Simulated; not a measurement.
Crystal: EuZn2P2.

```
CELL_PARAMETERS angstrom
4.06419 0.00000 0.00000
-2.03209 3.51969 0.00000
0.00000 0.00000 6.91073
ATOMIC_POSITIONS crystal
Eu 0.00000 0.00000 0.00000
Zn 0.33333 0.66667 0.63406
Zn 0.66667 0.33333 0.36594
P 0.33333 0.66667 0.27023
P 0.66667 0.33333 0.72977
```

The cell is a database's computed one.

Program: an electronic-structure code. Alike in all runs: task band structure; potentials or basis built-in PAW; cell as given; smearing fermi-dirac 0.05 eV. Hardware: 2 threads of Intel(R) Xeon(R) Processor @ 2.50GHz (Skylake/Cascade Lake) (shared host).

Problem. Order these runs on this cell by their wall time, lowest first.
A. level r2SCAN; spin non-collinear, ferromagnetic start, SOC; k mesh 6 × 6 × 3; cutoff (eV) 500
B. level r2SCAN; spin collinear, ferromagnetic start; k mesh 8 × 8 × 4; cutoff (eV) 500
C. level PBEsol; spin collinear, ferromagnetic start; k mesh 8 × 8 × 4; cutoff (eV) 420

Solution. C (59 s), B (120 s), A (430 s).

Caveats: a cell with one magnetic atom can't hold antiferromagnetic order, which such compounds often take; the magnetic or orbital state may not be the lowest (some runs).

Runs at the PBE level aren't shown here.
